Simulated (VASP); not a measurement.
**AgI (Iodargyrite) under changes of volume**

One of the cells (34.988 Å³/atom); the others are scaled copies at fixed shape and fractional positions:

```
I Ag
1.0
     4.62040    0.00000    0.00000
    -2.31020    4.00138    0.00000
     0.00000    0.00000    7.56980
I Ag
2 2
Direct
  0.33333 0.66667 0.50000
  0.66667 0.33333 0.00000
  0.33333 0.66667 0.13000
  0.66667 0.33333 0.63000
```

| Property | Result |
| --- | --- |
| Program | VASP 6.6.1 |
| Functional | PBEsol |
| Potentials or basis | VASP PAW PBE potentials, release 64 (I, Ag) |
| Cutoff | 520 eV |
| k mesh | 7 × 7 × 4 |
| Occupations | fermi-dirac, width 0.05 eV |
| Spin | no spin polarisation |

| volume (Å³/atom) | energy over the lowest point (meV/atom) | pressure (GPa) | largest force (eV/Å) |
| --- | --- | --- | --- |
| 32.243 | 5.71 | 1.5 | 0.101 |
| 32.929 | ? | ? | ? |
| 33.616 | 0.00 | -0.1 | 0.086 |
| 34.988 | 6.11 | -1.3 | 0.072 |
| 35.674 | 12.71 | -1.8 | 0.066 |
| 36.360 | 21.30 | -2.2 | 0.061 |

Question: What does the run at 32.929 Å³/atom give?

Answer: Energy over the lowest point 1.18 meV/atom; pressure 0.6 GPa; largest force 0.093 eV/Å.

Worked out: A Birch-Murnaghan fit of order 3 (a polynomial in V^(-2/3)) to the other rows has its minimum at 33.53 Å³/atom with B0 = V·E''(V) = 34 GPa and B' = 5.4 at fixed shape and positions, which overstates the stiffness. It gives 1.18 meV/atom at 32.929 Å³/atom, against the run's 1.18, and -dE/dV = 0.6 GPa, against 0.6.

Energies are extrapolated to zero smearing.

Caveats: the PAW data sets were made with another functional, which shifts forces and pressure a little.

Time and hardware: 6 timed runs behind this (PBEsol equation of state; inputs of 4 atoms) took 71 to 90 s of wall time each (median 77 s), on one MPI rank of Intel Xeon Platinum 8259CL (Skylake/Cascade Lake). Launch command: `mpirun -np 1 vasp_std > vasp.out`. The hosts were shared with other jobs.
